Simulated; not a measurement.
LiH (Fm-3m) from a database of computed structures, relaxed with r2SCAN: it is cubic, Fm-3m (No. 225); conventional cell a = 4.007 Å, 8.04 Å³ an atom. Li is surrounded by 6 H at 2.00 Å; H is surrounded by 6 Li at 2.00 Å. One-shot G0W0@PBE in a plane-wave code on an 8×8×8 mesh (contour deformation, no spin-orbit coupling), from a PBE gap of 2.984 eV over the mesh points (the G0W0 gap is direct on the mesh); the number N of bands summed and the screening cutoff rise together. Calculated for a static, non-magnetic cell.

```csv
N,cutoff (eV),1000/N,G0W0 gap (eV)
50,120,20.000,4.786
121,220,8.264,4.886
```

**Lay a straight line in 1000/N through these rows.** The slope is -0.0085 eV per unit of 1000/N and the intercept 4.956 eV.

**Predict the gap at N = 220 (300 eV).** 4.956 + (-0.0085) × 4.545 = 4.917 eV; the run gives 4.914 eV, -0.003 eV from the line.

**With that run's result added, what limit do the last two rows suggest?** Their slope is (4.914 − 4.886)/(4.545 − 8.264) = -0.0075, which meets 1/N = 0 at 4.95 eV, against 4.956 eV from the first line. The slope flattens, so the first line overshoots; the k mesh isn't extrapolated.

Cost: 3 timed runs behind this (inputs of 2 atoms) took 19 s to 2.2 min of wall time each, on one NVIDIA H100 GPU, with 2 threads of AMD EPYC 7R13 (Zen 3). The hosts were shared with other jobs. The program was a development build.
